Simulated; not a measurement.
Input of a run:

input.yaml

```yaml
crystal:
  lattice:
    - [-2.254859, 2.254859, 6.859903]
    - [2.254859, -2.254859, 6.859903]
    - [2.254859, 2.254859, -6.859903]
  atoms:
    - { symbol: Cu, position: [0.0, 0.0, 0.0] }
    - { symbol: Cl, position: [0.0, 0.5, 0.5] }
    - { symbol: Cl, position: [0.5, 0.0, 0.5] }
hamiltonian:
  xc: { exchange: pbe, correlation: pbe, exx: { coeff: 0.25, omega: 0.4 } }
  pseudopotentials: { kind: paw }
kpoints:
  mp_grid: { grid: [4, 4, 4] }
scf:
  occupations: { method: fermi_dirac, width: 0.05 }
output:
  forces: true
  stress: true
  eigenvalues: true
  write_density: true
  write_potential: true
  elf: true
  volumetric_format: npy
```

Potentials or basis: built-in PAW.

The run is started by

```bash
$ dft run input.yaml --threads 2 --pin off --max-ram 5632MiB --backend cpu --events-out ev --progress --plain --runs-dir out
```

Q: Predict the pressure.

A: -0.1 GPa.

Q: What does it give for the band gap on the k mesh?

A: None (metal or under the smearing width).

Stress tensor (GPa, compression positive):
```
-0.15  0.00  0.00
 0.00 -0.15  0.00
 0.00  0.00 -0.01
```

Caveat: the k mesh is coarse (spacing up to 0.49 Å⁻¹), so the values aren't converged, least of all with exact exchange; an odd number of electrons without spin polarisation forces a metal; a magnetic or distorted state may lie lower; the run has no spin polarisation; the PAW data sets come from PBE, with cores solved anew for the run's functional, which leaves a small shift of forces and pressure; the thresholds are loose for stress.

Timing: the run behind this (3 atoms in its input) needed 74 s of wall time on 2 threads of Intel Xeon at 2.7 GHz, with a peak memory of 2.3 GiB. The host was shared, so the time is rough. The program was a development build.
